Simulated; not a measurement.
# Structures of NaBH₄: which is lowest?

Plane-wave DFT with scalar-relativistic PAW potentials, cutoff 420 eV, Γ-centred meshes chosen by cell and gap, Gaussian smearing with energies taken to zero width. Every cell was relaxed (cell and atoms) in a run of its own, within the symmetry of its start. Functional: PBE+D3(BJ).

Relaxed structures (starts from databases or built by putting these elements on another compound's sites):
A. F-43m, 6 atoms in the computed cell, a = 5.976 Å; sites (symmetry × multiplicity) Na -43m × 4, B -43m × 4, H .3m × 16; start: database
B. P-42_1c, 12 atoms in the computed cell, a = 4.238 Å, c = 5.764 Å; sites (symmetry × multiplicity) Na -4.. × 2, B -4.. × 2, H 1 × 8; start: database

Problem. Rank them by energy. Could pressure change the order?

Solution.
```csv
structure,group,E − E(lowest) (meV/atom),V (Å³/atom),gap on mesh (eV)
B,P-42_1c,0.0,8.63,6.29
A,F-43m,13.6,8.89,6.55
```

B is lowest, 14 meV/atom under A. The lowest is also the densest of these, so pressure wouldn't bring one of the others in at first order. Other structures may lie lower than all of these, and vibrations aren't counted.

Time and hardware: of two timed runs behind this (PBE+D3(BJ) cell relaxation; inputs of 6 to 12 atoms), the shorter took 2.3 s of wall time and the longer 12 s, on 2 to 4 threads of Arm Neoverse V2. The hosts were shared, so the times are rough. The program was a development build.
